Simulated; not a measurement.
Relax this structure to zero stress and force, keeping its symmetry:

```cif
data_structure
_symmetry_space_group_name_H-M 'Pnma'
_symmetry_Int_Tables_number 62
_cell_length_a 5.7735
_cell_length_b 3.2810
_cell_length_c 6.2319
_cell_angle_alpha 90.000
_cell_angle_beta 90.000
_cell_angle_gamma 90.000
_cell_volume 118.05
loop_
_atom_site_label
_atom_site_type_symbol
_atom_site_symmetry_multiplicity
_atom_site_Wyckoff_symbol
_atom_site_fract_x
_atom_site_fract_y
_atom_site_fract_z
_atom_site_occupancy
P1 P 4 c 0.81353 0.75000 0.56676 1
W1 W 4 c 0.98537 0.75000 0.18772 1
```

Level of theory: DFT PBE, scalar-relativistic, plane waves, PAW.

Plane waves to 420 eV, a k mesh through Γ of 6×12×6 on the computed 8-atom cell and Gaussian smearing (0.10 eV); no spin polarisation.

Problem. What does it relax to?

Solution. The volume decreases by 0.05 Å³/atom to 14.70 Å³/atom, and the energy falls by 0.6 meV/atom. Final structure:
```
P W
1.0
     5.75717    0.00000    0.00000
     0.00000    3.26783    0.00000
     0.00000    0.00000    6.25162
P W
4 4
Direct
  0.81547 0.75000 0.56619
  0.18453 0.25000 0.43381
  0.68453 0.25000 0.06619
  0.31547 0.75000 0.93381
  0.98629 0.75000 0.18807
  0.01371 0.25000 0.81193
  0.51371 0.25000 0.68807
  0.48629 0.75000 0.31193
```

Course of the relaxation (steps run on the plane waves of an earlier cell, and the basis is chosen afresh near the end, so energy and pressure can step there; trial steps that raised the energy were taken back; energies are free energies):

| step | E − E_final (meV/atom) | largest force component (eV/Å) | P (GPa) | V (Å³/atom) |
| --- | --- | --- | --- | --- |
| 1 | 0.6 | 0.096 | -0.28 | 14.76 |
| 2 | 0.2 | 0.055 | -0.01 | 14.70 |
| 3 | 0.0 | 0.027 | 0.10 | 14.70 |
| 4 | 0.0 | 0.003 | -0.07 | 14.71 |
| 5 | 0.0 | 0.002 | 0.04 | 14.70 |
| 6 | 0.0 | 0.000 | 0.00 | 14.70 |
| 7 | 0.0 | 0.000 | 0.00 | 14.70 |

Spin–orbit coupling is left out, which can shift energies with elements as heavy as these.

Cost: 1 run of about 4.4 core-minutes, on Arm Neoverse V1 (shared hosts).